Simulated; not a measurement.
# Zn3Cu: what symmetry allows forces and stress to be

```
CELL_PARAMETERS angstrom
1.50990 -2.15012 0.00000
1.50990 2.15012 0.00000
0.00000 0.00000 8.36603
ATOMIC_POSITIONS crystal
Zn 0.50000 0.50000 0.76155
Zn 0.00000 0.00000 0.50137
Zn 0.50000 0.50000 0.22693
Cu 0.00000 0.00000 0.01014
```

These are results of an electronic-structure code, DFT PBEsol, scalar-relativistic, plane waves, PAW, not measurements.

Cutoff 420 eV; k points 16×16×6 on the computed 4-atom cell (Γ-centred); Gaussian smearing, width 0.10 eV; no spin polarisation.

This distorted cell has space group Cmm2, with 4 operations.

Question: Without a calculation: in which directions can each atom feel a force?

Answer: A force must be left unchanged by every operation that keeps its atom in place, so it lies in the space that those operations leave fixed. Atoms that the group maps onto each other feel forces of one size.
| atom | site symmetry | operations at the site | equivalent to atom | allowed force (Cartesian) |
| --- | --- | --- | --- | --- |
| Zn1 | mm2 | 4 | 1 | along (0.00, 0.00, 1.00) |
| Zn2 | mm2 | 4 | 2 | along (0.00, 0.00, 1.00) |
| Zn3 | mm2 | 4 | 3 | along (0.00, 0.00, 1.00) |
| Cu4 | mm2 | 4 | 4 | along (0.00, 0.00, 1.00) |

That leaves 4 independent force components of 12, tied by 1 condition that the forces sum to zero, so 3 remain. A relaxation in this cell that keeps the symmetry moves the atoms in these directions alone.

Question: And the stress tensor?

Answer: It must be invariant under the point group, which leaves 3 independent components: yz, xz, xy vanish.

Question: Do the computed values obey this?

Answer: Yes. Forces (eV/Å):
```
Zn1  0.000  0.000  0.260
Zn2  0.000  0.000 -0.218
Zn3  0.000  0.000  0.976
Cu4  0.000  0.000 -1.018
```

Stress (GPa, compression positive, xx yy zz yz xz xy): -0.70 -4.19 -0.91 0.00 0.00 0.00. The program imposes the same operations on density, forces and stress, so this confirms the analysis and is no independent test of the calculation.

Cost: the PBEsol single point behind this (4 atoms in its input) took 1.7 min on one thread (processor not recorded). Launch command: `dft run input.yaml --threads 1 --pin off --max-ram 1331MiB --backend cpu --events-out ev --progress --plain --runs-dir out`. The program was a development build.
